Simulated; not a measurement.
This run on Th needs a look.

Contents of input.yaml:

```yaml
crystal:
  lattice:
    - [-2.055, 2.055, 2.055]
    - [2.055, -2.055, 2.055]
    - [2.055, 2.055, -2.055]
  atoms:
    - { symbol: Th, position: [0.0, 0.0, 0.0] }
hamiltonian:
  xc: lda
  pseudopotentials: { kind: paw }
kpoints:
  mp_grid: { grid: [1, 1, 1] }
scf:
  occupations: { method: tetrahedron }
  max_iter: 50
output:
  forces: true
  stress: true
  bader: true
  populations: intrinsic
```

Potentials or basis: built-in PAW.

Launch:

```sh
$ dft run input.yaml --threads 2 --pin off --max-ram 5120MiB --backend cpu --events-out ev --progress --plain --runs-dir out
```

Output:

```text
[... 1 line left out ...]
Warning: RAYON_NUM_THREADS=2 ignored (pool sized by the plan → 2); use --threads N
Th: projections on atomic orbitals take those of the free atom [Xe 4f14 5d10] 5f0 6s2 6p6 6d2 7s2, of charge +0.00 (hamiltonian.pseudopotentials.projection_atoms); the dataset's partial waves leave at most 9.8e-5 of an orbital's norm unspanned inside its sphere
Engine: dft, aarch64-unknown-linux-gnu
Pseudopotentials: kind: paw
Pseudopotential: Th, paw, valence charge 12, recommended cutoff 420 eV (normal), Th.paw
Functional definition: SPW92
  exchange = slater_x
  correlation = pw_c
Crystal: 1 atoms, lattice volume = 34.713 Å³
Basis set: ecut = 420 eV, 675 PW (Γ)
Bands: 10, of which v1, the nominal top of the filled ones, is band 6 counted from 1 (5 counted from 0)
Symmetry: 48 space group operations
Space group: Im-3m (ITA 229), of the structure as read, at distance tolerance 3.3e-5 Å
k-points: 1
Non-local potential: Th, projectors of the file, l = 0: 3, l = 1: 2, l = 2: 2, l = 3: 3
PAW form: soft (Blöchl's): semilocal exchange-correlation on the pseudo side does not see the compensation charge
PAW frozen core: Th, regenerated for the run's functional, and the local potential with it (the file was generated under x = pbe(κ = 0.804, μ = 0.2195149727645171), c = pbe(β = 0.06672455060314922))
PAW one-centre angular grid: Th, 590 points (default); XC on 64 Gauss nodes
Initial density: superposition of atomic densities (neutral atoms: chi_scale 0, normalization atom), corrected by the library's trained network
[... 28 lines left out ...]
  E_local      = -362.162875  (includes V_loc(G=0)·N_el)
  E_nonlocal   = 162.297540
  E_hartree    = 92.731854
  E_xc         = -389.547314
  E_vxc        = -182.569036  (∫ρ·V_xc dr)
  E_paw        = -11688.143770  (= ΣΔE_a)
  E_vpaw       = -46.421627  (= ΣTr[D̂ρ^β])
  E_aug_tail   = -0.000001  (compensation charges beyond the density's cutoff)
  E_ewald      = -918.020522
  E_core_change = 0.240879  (= ΣΔE_core)
  E_smearing   = -0.000764  (= −TS)
  E_closure    = -0.000000  (closes the sum)
  Σ components = -12869.030171   (vs F -12869.030171, Δ=0.00e0)
--- Forces (eV/Å), atoms counted from 1 ---
  atom   1  Th     0.00000000     0.00000000     0.00000000
  max |Σ_I F_I| component: 9.26e-23 eV/Å
--- Stress (GPa, compression-positive) ---
       72.102094       0.000000      -0.000000
        0.000000      72.102094       0.000000
        0.000000       0.000000      72.102094
  P = ⅓ Tr σ = 72.1021 GPa (721.021 kbar)
[... 2 lines left out ...]
--- intrinsic populations: 1 site ---
  site symbol       q [e]
     0     Th     12.0000
  spilling = -0.000000 (of n_electrons = 12.000000)
--- Bader charges: 1 site ---
  site symbol  charge [e]  shift [e]
     0     Th      0.0000     0.0000
  estimated error of the sums over rays = 5.5e-7 e
```

**Question.** How did it end, and where is the flaw?

**Answer.** The run converged. The input holds a flaw that was put in on purpose: one k-point for a small cell (kpoints.mp_grid.grid = 1 × 1 × 1). The program doesn't stop on it, so the numbers can't be trusted though the run ends normally.

Time and hardware: the run behind this took 2.6 s of wall time on 2 threads of Arm Neoverse V2, with a peak memory of 0.28 GiB. The host was shared with other jobs. The program was a development build.
